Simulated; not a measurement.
# LuSi2Ru2 under changes of volume

One of the cells (16.107 Å³/atom); the others are scaled copies at fixed shape and fractional positions:

```
Lu Ru Si
1.0
    -2.06785    2.06785    4.70845
     2.06785   -2.06785    4.70845
     2.06785    2.06785   -4.70845
Lu Ru Si
1 2 2
Direct
  0.00000 0.00000 0.00000
  0.25000 0.75000 0.50000
  0.75000 0.25000 0.50000
  0.62200 0.62200 0.00000
  0.37800 0.37800 0.00000
```

```yaml
Program: an electronic-structure code
Functional: PBE
Potentials_or_basis: built-in PAW
Cutoff: "420 eV (not typed: the program's choice for these potentials)"
k_mesh: 9 × 9 × 9
Occupations: fermi-dirac, width 0.05 eV
Spin: no spin polarisation
```

| volume (Å³/atom) | energy over the lowest point (meV/atom) | pressure (GPa) | largest force (eV/Å) |
| --- | --- | --- | --- |
| 15.140 | ? | ? | ? |
| 15.462 | 19.76 | 9.1 | 1.323 |
| 15.785 | 5.88 | 4.9 | 1.412 |
| 16.107 | 0.00 | 1.1 | 1.492 |
| 16.429 | 1.29 | -2.3 | 1.564 |
| 16.751 | 9.03 | -5.3 | 1.628 |
| 17.073 | 22.55 | -8.0 | 1.685 |

Question: What does the run at 15.140 Å³/atom give?

Answer: Energy over the lowest point 42.52 meV/atom; pressure 13.7 GPa; largest force 1.224 eV/Å.

Worked out: A Birch-Murnaghan fit of order 3 (a polynomial in V^(-2/3)) to the other rows has its minimum at 16.21 Å³/atom with B0 = V·E''(V) = 173 GPa and B' = 4.3 at fixed shape and positions, which overstates the stiffness. It gives 42.48 meV/atom at 15.140 Å³/atom, against the run's 42.52, and -dE/dV = 13.7 GPa, against 13.7.

Energies are extrapolated to zero smearing.

Caveats: forces of over 1 eV/Å show positions far from the minimum, so gaps and moduli don't describe the material at rest.

Cost: 7 timed runs behind this (PBE single point; inputs of 5 atoms) needed 14 to 22 s of wall time each (median 19 s), on 2 threads of Arm Neoverse N1. Launch command: `dft run input.yaml --threads 2 --pin off --max-ram 5120MiB --backend cpu --events-out ev --progress --plain --runs-dir out`. The hosts were shared, and the program was a development build.
